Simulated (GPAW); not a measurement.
Here is a GPAW 26.7.0 calculation.

The input run.py:

```python
from ase import Atoms
from ase.calculators.mixing import SumCalculator
from ase.filters import FrechetCellFilter
from ase.io import write
from ase.optimize import BFGS
from dftd3.ase import DFTD3
from gpaw import GPAW, PW, setup_paths

setup_paths.insert(0, '.')

atoms = Atoms(['W', 'S', 'S'],
              cell=[[3.1835163552, 0.0, 0.0],
                    [-1.5917581776, 2.7570060369, 0.0],
                    [0.0, 0.0, 16.95057789]],
              scaled_positions=[[0.0, 0.0, 0.0],
                                [0.3333333333, 0.6666666667, 0.09200051],
                                [0.3333333333, 0.6666666667, 0.90799949]],
              pbc=True)

calc = GPAW(mode=PW(600),
            xc='PBEsol',
            kpts={'size': (7, 7, 2), 'gamma': True},
            occupations={'name': 'fermi-dirac', 'width': 0.05},
            nbands=25,
            convergence={'density': 1e-05, 'energy': 1e-05},
            maxiter=150,
            txt='gpaw.txt')
atoms.calc = SumCalculator([calc, DFTD3(method='pbesol', damping='d3zero')])
opt = BFGS(FrechetCellFilter(atoms), trajectory='relax.traj', logfile='-')
done = opt.run(fmax=0.01, steps=60)
calc.write('gs.gpw')
write('result.traj', atoms)
print('Converged:', done)
print('Cell:', atoms.cell.cellpar().round(4))
print('Volume:', round(atoms.get_volume(), 4))
print(atoms.get_scaled_positions().round(5))
```

Potentials or basis: PAW data sets generated in the run's folder for this functional, pw.

The run is started by

```console
$ gpaw-setup -f PBEsol S W
$ OMP_NUM_THREADS=1 python run.py
```

What does it give for the space group after relaxing (to 0.05 Å)?

P-6m2 (No. 187).

Estimate the band gap on the k mesh.

2.24 eV, indirect (least direct gap 2.61 eV).

Estimate the relaxed cell.

a = 3.134 Å, b = 3.134 Å, c = 16.983 Å, α = 90.00°, β = 90.00°, γ = 120.00°.

The path:
```tsv
step	energy change (eV)	largest force (eV/Å)	pressure (GPa)	volume (Å³)
1	0.0000	0.1377	-1.35	148.77
2	-0.0080	0.0156	-0.95	147.89
3	-0.0189	0.2279	0.08	145.44
4	-0.0212	0.1918	0.16	144.95
5	-0.0235	0.0309	0.06	144.40
6	-0.0236	0.0073	0.00	144.47
```

Caveat: the real-space grid changes only in steps as the cell moves; spin-orbit coupling is left out, which moves the levels of the heavy elements. As with any semilocal functional, this PBEsol gap is likely too small.

Run time: the PBEsol+D3 cell relaxation behind this (3 atoms in its input) took 3.8 min of wall time on one thread of Intel Xeon Platinum 8259CL (Skylake/Cascade Lake). The host was shared, so the time is rough.
